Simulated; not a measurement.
KSnSb, a database entry at a rescaled volume

```
K Sn Sb
1.0
     2.19325    3.79882    0.00000
    -2.19325    3.79882    0.00000
     0.00000    0.00000   13.25126
K Sn Sb
2 2 2
Direct
  0.33330 0.33340 0.70180
  0.66660 0.66670 0.20180
  0.00000 0.00000 0.00000
  0.00000 0.00000 0.50000
  0.33330 0.33340 0.39230
  0.66660 0.66670 0.89230
```

The numbers come from plane-wave PAW DFT: PBE, no spin polarisation, 420 eV, 7×7×2 Γ-centred k points, fermi-dirac occupations (width 0.0246 eV). Nothing was relaxed.

Describe some of the short contacts.

Sn–Sb at 2.91 Å: least valence density 0.33 e/Å³ and ELF 0.61 there. K–Sb at 3.58 Å: least valence density 0.06 e/Å³ and ELF 0.06 there, a closed-shell (ionic or weak) contact. K–Sn at 3.68 Å: least valence density 0.05 e/Å³ and ELF 0.06 there, a closed-shell (ionic or weak) contact. These are pseudo-fields; inside the PAW spheres they differ from the all-electron ones.

Is there a gap, and of what kind?

The gap is 0.35 eV, indirect (the least direct gap found is 0.39 eV). A semilocal functional usually gives too small a gap.

How is the charge shared?

Bader charges in e: K +0.74, Sn -0.05, Sb -0.69. In the mean K gives up most and Sb takes most.

What does the stress say?

The pressure is 0.9 GPa (compression positive), so with the atoms held at these fractions the cell would first expand.

What is the character of the valence top and the conduction bottom?

Within 0.7 eV of the edges, the states project mainly on Sb p (51 %) and Sn p (33 %) below the gap and on Sn p (37 %), Sb p (25 %) and K s (14 %) above it.

Origin: a database entry at a rescaled volume. Caveats: no spin-orbit coupling, which can shift this gap by tenths of an eV.

The run behind this (6 atoms in its input) took 87 s (wall time) on one thread (processor not recorded). The program was a development build.
